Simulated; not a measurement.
**CaF2 with Fe replacing Ca: do the settings matter for the field gradients?**

This input was run with an electronic-structure code:

```yaml
crystal:
  lattice:
    - [0.0, 5.462, 5.462]
    - [5.462, 0.0, 5.462]
    - [5.462, 5.462, 0.0]
  atoms:
    - { symbol: Fe, position: [0.0, 0.0, 0.0] }
    - { symbol: Ca, position: [0.0, 0.0, 0.5] }
    - { symbol: Ca, position: [0.0, 0.5, 0.0] }
    - { symbol: Ca, position: [0.0, 0.5, 0.5] }
    - { symbol: Ca, position: [0.5, 0.0, 0.0] }
    - { symbol: Ca, position: [0.5, 0.0, 0.5] }
    - { symbol: Ca, position: [0.5, 0.5, 0.0] }
    - { symbol: Ca, position: [0.5, 0.5, 0.5] }
    - { symbol: F, position: [0.125, 0.125, 0.125] }
    - { symbol: F, position: [0.125, 0.125, 0.625] }
    - { symbol: F, position: [0.125, 0.625, 0.125] }
    - { symbol: F, position: [0.125, 0.625, 0.625] }
    - { symbol: F, position: [0.625, 0.125, 0.125] }
    - { symbol: F, position: [0.625, 0.125, 0.625] }
    - { symbol: F, position: [0.625, 0.625, 0.125] }
    - { symbol: F, position: [0.625, 0.625, 0.625] }
    - { symbol: F, position: [0.375, 0.375, 0.375] }
    - { symbol: F, position: [0.375, 0.375, 0.875] }
    - { symbol: F, position: [0.375, 0.875, 0.375] }
    - { symbol: F, position: [0.375, 0.875, 0.875] }
    - { symbol: F, position: [0.875, 0.375, 0.375] }
    - { symbol: F, position: [0.875, 0.375, 0.875] }
    - { symbol: F, position: [0.875, 0.875, 0.375] }
    - { symbol: F, position: [0.875, 0.875, 0.875] }
total_charge: 1
kpoints:
  mp_grid: { grid: [3, 3, 3] }
scf:
  occupations: { method: fermi_dirac, width: 0.01 }
  algorithm: density_mixing
hamiltonian:
  xc: pbe
  pseudopotentials: { kind: paw }
output:
  forces: true
  stress: true
  populations: true
  efg:
    quadrupole_moments_barn: { Fe: 0.16, Ca: -0.0408 }
    contact_densities: true
```

The quadrupole moment typed for Fe is that of the 14.4 keV Mössbauer state of ⁵⁷Fe; the ground state has I = 1/2 and no quadrupole moment.

It converged. Of its output the block on the nuclei alone is shown, without the SCF iterations, energies, forces and stress (one atom of each set):

```
--- PAW observables at the nuclei: V_zz in 10²¹ V/m², potentials from the cell's mean, atoms counted from 1 ---
  atom   1  Fe V_zz =    -0.000000   η = 0.0000   by run symmetry: forbidden   C_q = -0.0000 MHz
            electrostatic potential = -3197.582077 V   contact ρ = 100552.722408 e/Å³
  atom   2  Ca V_zz =    -0.650614   η = 0.1942   by run symmetry: allowed   C_q = +0.6419 MHz
            electrostatic potential = -2214.040714 V   contact ρ = 41252.217489 e/Å³
  atom   8  Ca V_zz =    +0.000000   η = 0.0000   by run symmetry: forbidden   C_q = -0.0000 MHz
            electrostatic potential = -2214.357753 V   contact ρ = 41252.212311 e/Å³
  atom   9  F  V_zz =    +9.858267   η = 0.0000   by run symmetry: allowed
            electrostatic potential = -736.918476 V   contact ρ = 3127.776729 e/Å³
  atom  12  F  V_zz =    +0.396362   η = 0.0000   by run symmetry: allowed
            electrostatic potential = -737.892692 V   contact ρ = 3126.621728 e/Å³
```

Q: Can these gradients be trusted, and how do they compare with a run on standard settings?

A: Not as converged values. Against the standard input the change is `scf.algorithm`: not typed → density_mixing; `magnetization`: {spin_polarized: true} → not typed. A site carries the number of its first atom; V_zz in 10²¹ V/m².

```json
{"site": "Fe", "atom": "1", "V_zz standard": "0.00", "η standard": "–", "V_zz here": "0.00", "η here": "–"}
{"site": "Ca2", "atom": "2", "V_zz standard": "-0.71", "η standard": "0.61", "V_zz here": "-0.65", "η here": "0.19"}
{"site": "F9", "atom": "9", "V_zz standard": "6.98", "η standard": "0.00", "V_zz here": "9.86", "η here": "0.00"}
{"site": "F12", "atom": "12", "V_zz standard": "0.14", "η standard": "0.00", "V_zz here": "0.40", "η here": "0.00"}
```

The largest change of V_zz is on F9, from 6.98 to 9.86. In per cent, |V_zz| changes by +41 on F (all sites that start above 2). Where |V_zz| stays above 0.1, η moves most on Ca2, from 0.61 to 0.19. Other sites without a gradient aren't listed. The gap closes in the changed run, so its gradients also hang on the k-mesh and the smearing. The absolute magnetisation of the cell goes from 5.1 to 0.0 μB. SCF iterations: 17 and 13. In the changed run spin polarisation is off in a crystal that carries moments, so its values aren't converged ones.

On the reference run: The defect repeats with the cell of 24 atoms, so it feels its images: sites between two images don't show the values beside a lone defect, and zeros or small values of η there can come from the images' arrangement. A uniform background compensates the cell's charge. With a gap of 0.8 eV on this mesh, small gradients can still move by 0.1 × 10²¹ V/m² or more as the k-mesh gets denser. The neighbours have not yet relaxed around the defect (largest force 1.4 eV/Å), so a real crystal will differ.

Run times: of two timed runs behind this (inputs of 24 atoms), the shorter needed 26 s of wall time and the longer 72 s, on one thread of Arm Neoverse V1. Launch command: `dft run input.yaml --threads 1 --pin off --max-ram 3072MiB --backend cpu --events-out ev --progress --plain --runs-dir out`. The hosts were shared, so the times are rough. The program was a development build.
